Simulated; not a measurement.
Property card for MgCu2

All numbers below come from an electronic-structure code, DFT PBEsol, scalar-relativistic, plane waves, PAW.

Cutoff 420 eV; k points 10×10×10 on the computed 6-atom cell (Γ-centred); Gaussian smearing, width 0.10 eV; no spin polarisation.

The structure is relaxed at this level of theory with its symmetry kept. Whether it is the stable form of this composition wasn't checked.

It takes space group Fd-3m (No. 227, cubic). Conventional cell: a = 6.935 Å, b = 6.935 Å, c = 6.935 Å, α = 90.00°, β = 90.00°, γ = 90.00°. Mg (site symmetry -43m) has 12 Cu at 2.88 Å and 4 Mg at 3.00 Å as nearest neighbours. Cu (site symmetry -3m) is surrounded by 6 Cu at 2.45 Å.

```
Volume per atom                                                   : 13.90 Å³
Formation energy from the elements' standard states (uncorrected) : -0.136 eV/atom
Kohn–Sham band gap                                                : none (metal)
Density of states at the Fermi level                              : 2.59 states/eV per cell
Bulk modulus                                                      : 105 GPa
Its pressure derivative                                           : 4.6
Bader charges (e)                                                 : Mg (2 in the cell) 1.49, Cu (4 in the cell) -0.74
```

Time and hardware: 8 of the runs behind this took 0.89 to 68 s of wall time each (median 8.6 s), on 1 to 4 threads of AMD EPYC 7R43 (Zen 3), where recorded. Of these: PBEsol single point (5 runs), 8.3 to 68 s each on one thread; PBEsol cell relaxation, 46 s on one thread. This isn't a like-for-like benchmark. Some hosts were shared with other jobs. The program was a development build.
